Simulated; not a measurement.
## ScAg$_{3}$: what symmetry allows forces and stress to be

```xyz
4
Lattice="0.1738 3.2448 3.4440 3.6178 0.0000 3.6178 3.5454 3.3462 0.0724" Properties=species:S:1:pos:R:3 pbc="T T T"
Sc   -0.0044   -0.0871    0.0044
Ag    1.8334    1.7199    1.7844
Ag    5.4976    4.9278    5.3557
Ag    3.6789    3.3260    3.5567
```

These are results of DFT PBEsol, scalar-relativistic, plane waves, PAW, not measurements.

Settings: cutoff 420 eV, Γ-centred mesh 10×10×10 on the computed 4-atom cell, Gaussian smearing of 0.10 eV; no spin polarisation.

This distorted cell has space group Cm, with 2 operations.

Question: Without a calculation: in which directions can each atom feel a force?

Answer: A force must be left unchanged by every operation that keeps its atom in place, so it lies in the space that those operations leave fixed. Atoms that the group maps onto each other feel forces of one size.
```
atom site symmetry operations at the site equivalent to atom allowed force (Cartesian)
 Sc1              m                       2                   1  in the plane normal to (0.71, 0.00, 0.71)
 Ag2              m                       2                   2  in the plane normal to (0.71, 0.00, 0.71)
 Ag3              m                       2                   3  in the plane normal to (0.71, 0.00, 0.71)
 Ag4              m                       2                   4  in the plane normal to (0.71, 0.00, 0.71)
```

That leaves 8 independent force components of 12, tied by 2 conditions that the forces sum to zero, so 6 remain. A relaxation in this cell that keeps the symmetry moves the atoms in these directions alone.

Question: And the stress tensor?

Answer: It must be invariant under the point group, which leaves 4 independent components: xx = zz. Further linear relations between components hold in this frame.

Question: Do the computed values obey this?

Answer: Yes. Forces (eV/Å):
```
Sc1 -0.045  0.453  0.045
Ag2  0.084 -0.378 -0.084
Ag3 -0.004 -0.043  0.004
Ag4 -0.035 -0.032  0.035
```

Stress (GPa, compression positive, xx yy zz yz xz xy): -9.03 -8.66 -9.03 1.32 -3.14 -1.32. The program imposes the same operations on density, forces and stress, so this confirms the analysis and is no independent test of the calculation.

The PBEsol single point behind this (4 atoms in its input) took 32 s on one thread (processor not recorded). Command: `dft run input.yaml --threads 1 --pin off --max-ram 1331MiB --backend cpu --events-out ev --progress --plain --runs-dir out`. The program was a development build.
